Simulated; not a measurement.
What DFT gives for ScCuO₂

```xyz
8
Lattice="3.1943 0.0000 0.0000 -1.5971 2.7663 0.0000 0.0000 0.0000 11.3137" Properties=species:S:1:pos:R:3 pbc="T T T"
Cu   -0.0002    1.8443    2.8284
Cu    1.5970    0.9220    8.4852
Sc    0.0000    0.0000    5.6568
Sc    0.0000    0.0000    0.0000
O    -0.0002    1.8443    1.0101
O     1.5970    0.9220    6.6669
O    -0.0002    1.8443    4.6467
O     1.5971    0.9223   10.3036
```

Single point with r2SCAN, no spin polarisation. Cutoff 500 eV, PAW datasets, 9×9×3 Γ-centred k mesh, fermi-dirac filling (width 0.1 eV).

- Forces: The largest is on O5 (and as large on other atoms): 0.16 eV/Å, components (0.00, 0.00, 0.16). It makes 0° with the line to a nearest neighbour, Cu1 at 1.82 Å, pointing towards it.
- Charges: Bader charges in e: Sc +2.09, Cu +0.58, O -1.34. In the mean Sc gives up most and O takes most.
- Stress: The pressure is 2.6 GPa (compression positive), so with the atoms held at these fractions the cell would first expand.
- Electronic structure: The gap is 2.59 eV, direct at the points sampled.
- Band edges: Within 0.7 eV of the edges, the states project mainly on Cu d (71 %) and O p (16 %) below the gap and on Sc d (48 %) and Cu s (16 %) above it.

Origin: a database entry at a rescaled volume.

Time and hardware: the run behind this (8 atoms in its input) needed 94 s on one thread (processor not recorded). The program was a development build.
